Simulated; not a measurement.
# GaN: Mn on a Ga site

Method: DFT PBE, scalar-relativistic, plane waves, PAW. Run with 420 eV cutoff, 2×2×2 k-mesh, shifted by half a step, Gaussian smearing of 0.01 eV, collinear spin.

Host crystal, relaxed:

```
Ga N
1.0
     0.00000    2.27424    2.27424
     2.27424    0.00000    2.27424
     2.27424    2.27424    0.00000
Ga N
1 1
Direct
  0.00000 0.00000 0.00000
  0.75000 0.75000 0.75000
```

Supercell of 32 atoms, rows in host cell vectors: -1 -1 3; -1 -1 -1; 3 -1 -1. Atoms relax at the host's cell, keeping the symmetry that the supercell leaves at the site. The cell is small, so energies carry finite-size errors of tenths of an eV. The host's Kohn–Sham gap is 1.54 eV. Atoms are taken from and returned to the elements' standard states. Charged cells are corrected for image charges with the computed static dielectric tensor (mean 11.0) and aligned with the host's potential at far atoms (alignment terms reach 0.07 eV; the program doubts the alignment in some charges, where it is up to 0.07 eV). No band-filling term is added, and the Fermi level counts from the host's valence band top.

Defect: Mn on a Ga site set at (0.000, 0.000, 0.000) of the host cell. Before relaxation its nearest neighbours are 4 N at 1.97 Å.

| charge | E_f at the valence band top (eV) | over the neutral state (eV) | moment (μB) | largest move (Å) | atoms near the site |
| --- | --- | --- | --- | --- | --- |
| +1 | 0.89 | -0.88 | 3.00 | 0.07 | 4 N at 1.90 Å |
| 0 | 1.77 | 0.00 | 4.00 | 0.01 | 4 N at 1.98 Å |
| -1 | 3.25 | 1.48 | 5.00 | 0.09 | 4 N at 2.06 Å |

Among the charges computed the stable one is +1 at the valence band top, changing to 0 at 0.88 eV, changing to -1 at 1.48 eV. In charge +1, 0 the cell has partly filled bands: a level of the defect may be part filled, the carrier may sit in the host's bands, or levels may cross between the k points, so transitions that involve it are doubtful. Without the alignment that the program doubts, the level (0/-1) would lie at 1.55 eV, outside the gap, so these runs don't decide whether the defect changes charge there.

Timing: 7 of the runs behind this (inputs of 2 to 32 atoms) took 4 to 96 s of wall time each (median 61 s), on 1 to 10 threads of various Arm Neoverse and Intel Xeon processors (where recorded). Among them: PBE single point, 6 s on 4 threads; PBE relaxation (3 runs), 61 to 88 s each on 4 threads. Launch command of the longest: `dft run input.yaml --threads 10 --pin off --max-ram 40960MiB --backend cpu --events-out ev --progress --plain --runs-dir out`. Each time covers all that its run computed. Some machines were shared, and the program was a development build.
